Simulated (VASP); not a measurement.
Wanted: the native input for a VASP 6.6.1 run.

```
Task                   : single point
Functional             : PBE
Potentials or basis    : VASP PAW PBE potentials, release 64 (Nb_sv, H)
Cutoff                 : 520 eV
k mesh                 : 10 × 10 × 10
Occupations            : fermi-dirac, width 0.05 eV
Spin                   : no spin polarisation
Further INCAR settings : ALGO = Normal; EDIFF = 1e-07; NBANDS = 14
```

The structure of NbH2 lies in POSCAR:

```
NbH2
1.0
    0.0000000000      2.2815000000      2.2815000000
    2.2815000000      0.0000000000      2.2815000000
    2.2815000000      2.2815000000      0.0000000000
Nb H
1 2
Direct
    0.0000000000      0.0000000000      0.0000000000
    0.7500000000      0.7500000000      0.7500000000
    0.2500000000      0.2500000000      0.2500000000
```

One way to write it, as run:

INCAR

```
  ALGO = Normal
  EDIFF = 1E-7
  ENCUT = 520
  GGA = PE
  ISIF = 2
  ISMEAR = -1
  LASPH = True
  LCHARG = False
  LREAL = False
  LWAVE = False
  NBANDS = 14
  NELM = 60
  PREC = Accurate
  SIGMA = 0.05
```

KPOINTS

```
k-points
0
Gamma
  10 10 10
```

Potentials or basis: VASP PAW PBE potentials, release 64 (Nb_sv, H).

Command:

```console
$ cat potpaw_PBE.64/Nb_sv/POTCAR potpaw_PBE.64/H/POTCAR > POTCAR
$ mpirun -np 1 vasp_std > vasp.out
```

It gave:

```json
{
 "Pressure": "-0.9 GPa",
 "Band gap on the k mesh": "none (metal or under the smearing width)"
}
```

Run time: 38 s on 1 thread of AMD EPYC 7R43 64-Core Processor (Zen 3), on a shared host, peak memory 0.11 GiB.
